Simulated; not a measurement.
**Electric field gradients in SF6**

The cell is a COD entry, its atoms then relaxed with r2SCAN in this cell.

```
S F
1.0
     6.90140   -4.06960    0.00000
     6.90140    4.06960    0.00000
    -0.46231    0.00000    4.72685
S F
3 18
Direct
  0.66813 0.66813 0.58014
  0.33187 0.33187 0.41986
  0.00000 0.00000 0.00000
  0.86375 0.59031 0.75771
  0.40969 0.13625 0.24229
  0.13625 0.40969 0.24229
  0.59031 0.86375 0.75771
  0.74669 0.74669 0.36126
  0.25331 0.25331 0.63874
  0.06930 0.06930 0.28334
  0.93070 0.93070 0.71666
  0.58953 0.58953 0.79899
  0.41047 0.41047 0.20101
  0.92782 0.20122 0.87667
  0.79878 0.07218 0.12333
  0.07218 0.79878 0.12333
  0.20122 0.92782 0.87667
  0.74596 0.47244 0.40273
  0.52756 0.25404 0.59727
  0.25404 0.52756 0.59727
  0.47244 0.74596 0.40273
```

Atom numbers follow the list; atoms alike are taken as one site, whose name carries the number of the first.

The numbers come from a DFT calculation (r2SCAN, plane waves and PAW, scalar-relativistic, 500 eV cutoff, Γ-centred 4×4×5 k-points, Fermi–Dirac smearing 0.01 eV).

C_Q = eQV_zz/h, which is 24.18 MHz for Q = 1 b and V_zz = 10²¹ V/m²; η = (V_xx − V_yy)/V_zz.

³³S: I = 3/2, Q = -69.40 mb. Quadrupole moments are those of Pyykkö's year-2017 table.

```
site  atoms (order as listed)    first shell  V_xx, V_yy, V_zz (10²¹ V/m²)     η  C_Q (MHz)
  S1                     1, 2  6 F at 1.57 Å          0.000, 0.004, -0.004  0.94      0.007
  S3                        3  6 F at 1.57 Å         -0.012, -0.013, 0.025  0.03     -0.042
  F4    4, 5, 6, 7, 14, 15, …  1 S at 1.57 Å          -14.31, -14.36, 28.7  0.00          –
  F8  8, 9, 12, 13, 18, 19, …  1 S at 1.57 Å          -14.31, -14.39, 28.7  0.00          –
 F10                   10, 11  1 S at 1.57 Å          -14.32, -14.33, 28.7  0.00          –
```

At F4, F8 and F10 V_zz points along its bond to S (within 1°) in each case.

F has no stable isotope with a ground-state quadrupole moment in the table, so no C_Q is given.

The relaxation (4 steps) took 3.2 min of wall time (13 min of CPU time) and 2 GiB at its peak, on 4 threads of Arm Neoverse N1 (aarch64; 36 cores open to the job, memory cap 8.0 GiB, no GPU), a shared host with a load of 0.9 a core.
